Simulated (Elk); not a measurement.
## Momentum density of LaSe (Fm-3m)

```xyz
2
Lattice="0.0000 3.0300 3.0300 3.0300 0.0000 3.0300 3.0300 3.0300 0.0000" Properties=species:S:1:pos:R:3 pbc="T T T"
La    0.0000    0.0000    0.0000
Se    3.0300    3.0300    3.0300
```

Conventional cell: a = 6.060 Å, b = 6.060 Å, c = 6.060 Å, α = 90.00°, β = 90.00°, γ = 90.00°. La (atom 1) is surrounded by 6 Se at 3.03 Å. Around Se (atom 2) lie 6 La at 3.03 Å.

Unless marked otherwise, the numbers come from PBEsol, all-electron APW+lo in Elk 11.2.3 with local patches, scalar-relativistic. k mesh 8×8×8, Fermi-Dirac smearing of 0.027 eV, RKmax 7.5. Cell and positions are as listed in the database, not relaxed.

The momentum density of the 27 electrons in bands (cores left out) is summed up to 8 bohr⁻¹ and integrated over planes: J(p) = ∬ ρ(p) d²p⊥, in electrons a cell per bohr⁻¹, impulse approximation, no correlation correction.

Problem. What are the directional profiles (Cartesian directions)?

Solution. 

| p (bohr⁻¹) | J[100] | J[110] | J[111] |
| --- | --- | --- | --- |
| 0.00 | 10.387 | 10.214 | 10.471 |
| 0.25 | 9.881 | 9.898 | 9.813 |
| 0.50 | 8.648 | 8.756 | 8.617 |
| 0.75 | 6.031 | 6.262 | 6.545 |
| 1.00 | 4.227 | 3.841 | 3.693 |
| 1.25 | 2.275 | 2.363 | 2.389 |
| 1.50 | 1.691 | 1.743 | 1.759 |
| 1.75 | 1.452 | 1.449 | 1.442 |
| 2.00 | 1.299 | 1.289 | 1.289 |
| 2.25 | 1.205 | 1.188 | 1.184 |
| 2.50 | 1.089 | 1.102 | 1.098 |
| 2.75 | 1.006 | 1.005 | 1.007 |
| 3.00 | 0.911 | 0.908 | 0.909 |
| 3.25 | 0.825 | 0.812 | 0.810 |
| 3.50 | 0.698 | 0.709 | 0.709 |
| 3.75 | 0.615 | 0.619 | 0.619 |
| 4.00 | 0.535 | 0.539 | 0.536 |

Problem. How many electrons have |p| along the first direction under 4 bohr⁻¹?

Solution. Twice the area under J[100] is 23.66 (the cutoff trims the planes, and the coarse grid in p adds an error of a per cent or so) of 27; the rest lies at higher momentum, in the tails that orthogonality to the cores and any tightly bound shells give, or beyond the cutoff.

Limits of these numbers: this read-out of Elk was held against a second program or published values on a few crystals only; momentum cutoff trims the tails of tight shells; anisotropy of a metal carries mesh noise.

Run time: a run of the Elk calculation behind this (2 atoms in its input, one SCF iteration) took 3.4 min of wall time on one thread of Intel Xeon Platinum 8259CL (Skylake/Cascade Lake). Launch command: `OMP_NUM_THREADS=1 elk`. The host was shared with other jobs.
